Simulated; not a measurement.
Relaxing V6Ga5

These are results of DFT PBE, scalar-relativistic, plane waves, PAW, not measurements. Cutoff 420 eV, Γ-centred k mesh, Gaussian smearing, no spin polarisation in the final step.

This is the end of a relaxation of cell and atoms.

```
CELL_PARAMETERS angstrom
8.47754 0.00000 0.00000
-4.23877 7.34176 0.00000
0.00000 0.00000 5.12345
ATOMIC_POSITIONS crystal
V 0.68714 0.84357 0.25000
V 0.84357 0.15643 0.75000
V 0.50000 0.00000 0.00000
V 0.15643 0.84357 0.25000
V 0.84357 0.68714 0.75000
V 0.31286 0.15643 0.75000
V 0.00000 0.50000 0.00000
V 0.50000 0.00000 0.50000
V 0.15643 0.31286 0.25000
V 0.50000 0.50000 0.00000
V 0.00000 0.50000 0.50000
V 0.50000 0.50000 0.50000
Ga 0.00000 0.00000 0.00000
Ga 0.79644 0.20356 0.25000
Ga 0.20356 0.40713 0.75000
Ga 0.59287 0.79644 0.75000
Ga 0.79644 0.59287 0.25000
Ga 0.00000 0.00000 0.50000
Ga 0.40713 0.20356 0.25000
Ga 0.20356 0.79644 0.75000
Ga 0.66667 0.33333 0.75000
Ga 0.33333 0.66667 0.25000
```

Energies over the elements count from the elements' standard structures at the same level, with no empirical corrections.

Question: What space group does it have?

Answer: P6_3/mmc (No. 194). Conventional cell: a = 8.478 Å, c = 5.123 Å. V on Wyckoff site h (6 atoms of the primitive cell) has 7 Ga at 2.60–2.71 Å and 4 V at 2.83 Å; V on Wyckoff site g (6 atoms of the primitive cell) has 2 V at 2.56 Å, 4 Ga at 2.57 Å, 2 Ga at 2.76 Å and 4 V at 2.83 Å; around Ga on Wyckoff site a (2 atoms of the primitive cell) lie 2 Ga at 2.56 Å, 6 V at 2.63 Å and 6 Ga at 3.25 Å; Ga on Wyckoff site h (6 atoms of the primitive cell) has 8 V at 2.57–2.71 Å and 6 Ga at 3.19–3.30 Å.

Question: How far does it lie from the elements in energy?

Answer: -0.21 eV/atom.

Question: Is it a metal?

Answer: Yes, bands cross the Fermi level on the 6×6×8 mesh.

The final run used a 6×6×8 mesh on its 22-atom cell and 0.10 eV smearing. For metals, differences of a few meV/atom aren't resolved.

Cost: 2 runs of about 17 core-minutes in all, on Intel Xeon Platinum 8259CL (Skylake/Cascade Lake) (shared hosts).